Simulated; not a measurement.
The calculation used DFT PBEsol, scalar-relativistic, plane waves, PAW.

Plane waves to 420 eV, a k mesh through Γ of 14×14×4 on the computed 4-atom cell and Gaussian smearing (0.10 eV); no spin polarisation.

```xyz
4
Lattice="1.5350 -2.8271 0.0000 1.5350 2.8271 0.0000 0.0000 0.0000 9.9605" Properties=species:S:1:pos:R:3 pbc="T T T"
Cd    1.5350    0.0000    7.5622
Cd    0.0000    0.0000    4.9803
Cd    1.5800    0.0000    2.3983
Au    0.0000    0.0000    0.0000
```

Q: Is this geometry at equilibrium? Which atom feels the largest force?

A: It isn't. Atom 3 (Cd) feels (-0.07, 0.00, -0.15) eV/Å, 0.166 eV/Å in size.

Q: Give all forces and the stress.

A:
```
atom Fx Fy Fz
 Cd1   0.002  0.000   0.154
 Cd2   0.021  0.000   0.002
 Cd3  -0.068  0.000  -0.151
 Au4   0.045  0.000  -0.005
```
Stress (GPa, compression positive):
```
-5.01  0.00 -0.11
 0.00 -4.42  0.00
-0.11  0.00 -5.61
```

Spin–orbit coupling is left out, which can shift energies with elements as heavy as these.

The PBEsol single point behind this (4 atoms in its input) needed 2.5 min of wall time on one thread (processor not recorded). The command was `dft run input.yaml --threads 1 --pin off --max-ram 1331MiB --backend cpu --events-out ev --progress --plain --runs-dir out`. The program was a development build.
